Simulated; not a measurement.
**Calculated O-17 NMR of the central transition for AlH2Pb3OF9**

Cell: a structure deposited in the COD, its atoms then relaxed with PBE in this cell.

```
Al H Pb O F
1.0
     5.66370    0.00000    0.00000
    -0.06992    5.86548    0.00000
    -0.89062   -1.93787   12.52380
Al H Pb O F
2 4 6 2 18
Direct
  0.80272 0.61903 0.30996
  0.19728 0.38097 0.69004
  0.60145 0.33832 0.57078
  0.39855 0.66168 0.42922
  0.83092 0.25841 0.51271
  0.16908 0.74159 0.48729
  0.31338 0.12105 0.36708
  0.68662 0.87895 0.63292
  0.75517 0.05522 0.12045
  0.24483 0.94478 0.87955
  0.27015 0.51210 0.11647
  0.72985 0.48790 0.88353
  0.66149 0.21820 0.51606
  0.33851 0.78180 0.48394
  0.06492 0.76707 0.27299
  0.93508 0.23293 0.72701
  0.72955 0.51664 0.16611
  0.27045 0.48336 0.83389
  0.87447 0.71518 0.45057
  0.12553 0.28482 0.54943
  0.52046 0.49092 0.33736
  0.47954 0.50908 0.66264
  0.63946 0.88226 0.29387
  0.36054 0.11774 0.70613
  0.95632 0.35058 0.31100
  0.04368 0.64942 0.68900
  0.50337 0.24102 0.98905
  0.49663 0.75898 0.01095
  0.00306 0.24866 0.99538
  0.99694 0.75134 0.00462
  0.33631 0.12963 0.17329
  0.66369 0.87037 0.82671
```

Sites (sets of like atoms) are named by element and the number of their first atom in this list.

All values are calculated (DFT, PBE, plane waves and PAW, scalar-relativistic, 420 eV cutoff, Γ-centred 4×4×2 k-points, Fermi–Dirac smearing 0.02 eV), not measured.

O-17 has I = 5/2 and Q = -25.58 mb (Pyykkö 2018); at 23.5 T its Larmor frequency is ν₀ = 135.7 MHz. Only the quadrupole interaction is simulated: positions count from each site's isotropic chemical shift, and J coupling is left out, as are shift anisotropy and dipolar coupling, which fast spinning averages.

Q: Simulate the second-order pattern (fast magic-angle spinning, Gaussian broadening 0.3 kHz) of site O (2 H at 0.99 Å, angle 106°; also 2 Pb at 2.63–2.66 Å).

A: The calculation gives C_Q = 7.10 MHz and η = 0.87, so ν_Q = 1.07 MHz and the centre of gravity lies at -20.6 ppm (-2.79 kHz).

offset (kHz), height and a bar:
```
   -6.579          0 
   -6.279          4 #
   -5.978         12 ####
   -5.678         19 ######
   -5.377         20 ######
   -5.077         22 ######
   -4.776         23 #######
   -4.476         25 ########
   -4.175         28 ########
   -3.874         31 #########
   -3.574         51 ###############
   -3.273         95 ############################
   -2.973        100 ##############################
   -2.672         87 ##########################
   -2.372         64 ###################
   -2.071         52 ################
   -1.771         45 ##############
   -1.470         40 ############
   -1.169         37 ###########
   -0.869         34 ##########
   -0.568         32 #########
   -0.268         28 ########
    0.033         11 ###
    0.333          0
```

The database positions were far from equilibrium, so the relaxed structure may not be the compound's real one.

The relaxation (14 steps) took 5.3 min of wall time (21 min of CPU time) and 2.1 GiB at its peak, on 4 threads of Arm Neoverse V1 (aarch64; 8 cores open to the job, memory cap 8.0 GiB, no GPU), a shared host with a load of 0.6 a core.
